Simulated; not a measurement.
Theory: DFT PBE, scalar-relativistic, plane waves, PAW. Settings: cutoff 420 eV, Γ-centred meshes spaced at most about 0.3 Å⁻¹, and about 0.25 Å⁻¹ or finer for metals (2π included), Gaussian smearing. No spin polarisation.

Each guess is relaxed in cell and atoms at zero pressure, on a coarse mesh first where it starts far from rest and then on a converged one. The steps can't lower the symmetry of the start, but it can rise. Energies are static (0 K, no zero-point motion).

Two unrelaxed guesses for Ga₃Pt₂:

A.

```
CELL_PARAMETERS angstrom
4.13779 0.00000 0.00000
0.00000 4.13779 0.00000
0.00000 0.00000 5.37305
ATOMIC_POSITIONS crystal
Ga 0.00000 0.50000 0.95698
Ga 0.50000 0.00000 0.95698
Ga 0.50000 0.50000 0.57904
Pt 0.00000 0.00000 0.82839
Pt 0.50000 0.50000 0.98720
```

B.

```
CELL_PARAMETERS angstrom
3.88541 0.00000 0.00000
0.00000 3.88541 0.00000
0.00000 0.00000 5.55361
ATOMIC_POSITIONS crystal
Ga 0.50000 0.50000 0.00000
Ga 0.00000 0.50000 0.50000
Ga 0.50000 0.00000 0.50000
Pt 0.50000 0.50000 0.50000
Pt 0.00000 0.00000 0.50000
```

Task: Where do they end, and which end is lower?

Result: A ends lower, by 73 meV/atom. A: P4mm at 18.4 Å³/atom → P4mm at 20.0 Å³/atom; B: P4/mmm at 16.8 Å³/atom → P4/mmm at 24.5 Å³/atom. Counting all near atoms (those within 1.25 times the shortest distance at each site; a plus sign parts nearer from farther groups; a slash parts the counts of unlike sites), the end of A has Ga 1+4/8, Pt 5/4+4 and the end of B has Ga 2/4, Pt 4/6. End of A. Conventional cell: a = 3.933 Å, c = 6.471 Å. Ga on a site of symmetry 2mm has 4 Pt at 2.49–2.57 Å, 4 Ga at 2.78 Å and 2 Ga at 3.16 Å; Ga on a site of symmetry 4mm is surrounded by 1 Pt at 2.47 Å, 4 Pt at 2.90 Å and 4 Ga at 3.16 Å; Pt on its first site is surrounded by 4 Ga at 2.57 Å and 4 Ga at 2.90 Å; 1 more site not described. End of B. Conventional cell: a = 5.012 Å, c = 4.875 Å. Ga on a site of symmetry 4/mmm has 2 Pt at 2.44 Å; Ga on a site of symmetry mmm has 4 Pt at 2.51 Å; Pt on its first site is surrounded by 6 Ga at 2.44–2.51 Å; 1 more site not described.

Ends held by symmetry can be saddle points. Neither end is the lowest form computed: that has space group P-3m1 (No. 164), is reached from a cell as deposited in COD and lies 0.34 eV/atom below the better end. Spin–orbit coupling, which can matter for Pt, is left out. Some candidate types were left out of the draw beforehand, so a known form may be missing.
